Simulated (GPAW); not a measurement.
Runs of GPAW 26.7.0 on TlBr. Symmetry: Pm-3m, No. 221, cubic system. Conventional cell: a = 3.980 Å, b = 3.980 Å, c = 3.980 Å, α = 90.00°, β = 90.00°, γ = 90.00°. Tl (site symmetry m-3m) is surrounded by 8 Br at 3.45 Å. Br (site symmetry m-3m) is surrounded by 8 Tl at 3.45 Å. 

| task | level | potentials or basis | spin | band path | band points | spin axis theta (degrees) | spin axis phi (degrees) | gap on the mesh (eV) | pressure (GPa) | V0 of scaled cells (Å³/atom) | B0 (GPa) |
| --- | --- | --- | --- | --- | --- | --- | --- | --- | --- | --- | --- |
| band structure | rSCAN | GPAW PAW data sets (gpaw-data 1.2.1), pw | SOC, no magnetisation | GXMGRX,MR | 80 | 90 | 45 | 1.40 | 0.2 | - | - |
| equation of state | vdW-DF-cx | GPAW PAW data sets (gpaw-data 1.2.1), pw | off | - | - | - | - | - | - | (c) | 25 |
| equation of state | WC | PAW data sets generated in the run's folder for this functional, pw | off | - | - | - | - | - | - | 29.79 | 28 |
| band structure | PBEsol | PAW data sets generated in the run's folder for this functional, pw | SOC, no magnetisation | GXMGRX,MR | 80 | 0 | 0 | 0.95 | (a) | - | - |
| band structure | LDA | the program's PAW data sets (release 1.2.1) made for this functional, pw | SOC, no magnetisation | GXMGRX,MR | 80 | 90 | 45 | (b) | -2.8 | - | - |
| equation of state | PBEsol | PAW data sets generated in the run's folder for this functional, pw | off | - | - | - | - | - | - | 29.92 | 27 |

Alike in all rows: cell as given; k mesh 6 × 6 × 6; cutoff (eV) 600; smearing fermi-dirac 0.05 eV.

Estimate the missing entries.

(a) -1.2; (b) 0.89; (c) 30.41.

Caveats: spin-orbit coupling was added after a scalar SCF, so levels and gaps hold it while energy, forces, pressure and moments don't (some runs); this program's spin-orbit splittings come out too wide for heavy elements (some runs); the PAW data sets were made with another functional, which shifts forces and pressure a little (some runs).

A k mesh can miss the band edges, and rows without SOC leave out spin-orbit coupling on Br, Tl.

Runs at the PBE level aren't shown here.

Wall-clock times with 2 atoms in the input: LDA band structure, 41 s; PBEsol band structure, 44 s; vdW-DF-cx equation of state, 71 s; WC equation of state, 71 s; PBEsol equation of state, 73 s; rSCAN band structure, 2 min. They ran on one thread of Intel Xeon at 2.6 GHz (Ice Lake). This isn't a like-for-like benchmark. The hosts were shared, so the times are rough.
